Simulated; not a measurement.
## One structure, 3 elements: BeSe, MgSe, CaSe

Plane-wave DFT with scalar-relativistic PAW potentials, cutoff 420 eV, Γ-centred meshes chosen by cell and gap, Gaussian smearing with energies taken to zero width. Every cell was relaxed (cell and atoms) in a run of its own, within the symmetry of its start. Functional: PBEsol.

All members share space group F-43m and the same sites; only the element on one set of sites changes (Be, Mg, Ca). Members needn't be the stable form of their composition. Energies over the elements, where given, are against the elements' standard states in the same functional (H₂, N₂, O₂ and halogens uncorrected, Hg as a solid). The first member:

Space group F-43m (No. 216). a = 5.129 Å, b = 5.129 Å, c = 5.129 Å, α = 90.00°, β = 90.00°, γ = 90.00°
```json
{"atom": "Be", "site": "4a", "symmetry": "-43m", "x": "0.0000", "y": "0.0000", "z": "0.0000"}
{"atom": "Se", "site": "4d", "symmetry": "-43m", "x": "0.2500", "y": "0.2500", "z": "0.7500"}
```

| compound | V (Å³/atom) | a (Å) | gap on mesh (eV) | energy over elements (eV/atom) |
| --- | --- | --- | --- | --- |
| BeSe | 16.86 | 5.129 | 2.47 | -0.802 |
| CaSe | 34.36 | 6.502 | 3.14 | -1.726 |

Problem. Predict the member with Mg.

Solution. V (Å³/atom) 26.17, a (Å) 5.938, gap on mesh (eV) 2.52, energy over elements (eV/atom) -1.213. Interpolating linearly in period between Be and Ca would give 25.61 Å³/atom (2.1 % too small) and a gap of 2.80 eV, with -1.264 eV/atom over the elements. Over the whole series the volume grows at each step down the group; the gap widens; binding against the elements strengthens.

Run times: 7 timed runs behind this took 0.71 to 8.8 s of wall time each (median 2.5 s), on 1 to 4 threads of Arm Neoverse V1 or Arm Neoverse V2 (where recorded). Launch command of the longest: `dft run input.yaml --threads 1 --pin off --max-ram 2560MiB --backend cpu --events-out ev --progress --plain --runs-dir out`. Some hosts were shared, so the times are rough. The program was a development build.
